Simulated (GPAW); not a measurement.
**Mo2N: single point with PBEsol**

The system is Mo2N.

```
Mo N
1.0
     1.44078    0.83184    5.00210
    -1.44078    0.83184    5.00210
     0.00000   -1.66367    5.00210
Mo N
2 1
Direct
  0.75711 0.75711 0.75711
  0.24289 0.24289 0.24289
  0.00000 0.00000 0.00000
```

The cell comes from a database or a generator and needn't be the stable form of this composition.

- Program: GPAW 26.7.0
- Task: single point
- Functional: PBEsol
- Potentials or basis: PAW data sets generated in the run's folder for this functional
- Cutoff: 800 eV
- Basis: pw
- k mesh: 11 × 11 × 11
- Occupations: gaussian, width 0.02 eV
- Spin: no spin polarisation
- Maxiter: 150

```yaml
Pressure: -8.1 GPa
Largest_force: 0.273 eV/Å
Band_gap_on_the_k_mesh: none (metal or under the smearing width)
```

Forces on the atoms (eV/Å):
```
Mo   0.000  0.000 -0.273
Mo   0.000  0.000  0.273
N    0.000  0.000  0.000
```

Stress tensor (GPa, compression positive):
```
 -6.43   0.00   0.00
  0.00  -6.43   0.00
  0.00   0.00 -11.38
```

Levels at points of the mesh, in eV from the Fermi level:
```csv
k point,band 14,band 15,band 16,band 17,band 18,band 19,band 20,band 21
"(0.00, 0.00, 0.00)",-1.77,-1.45,-1.45,-0.43,0.46,0.46,0.94,0.94
```

Run time: 7.3 min on 1 thread of Arm Neoverse V1, on a shared host, peak memory 0.41 GiB.

Caveat: the program warned that so skewed a cell can give wrong results.
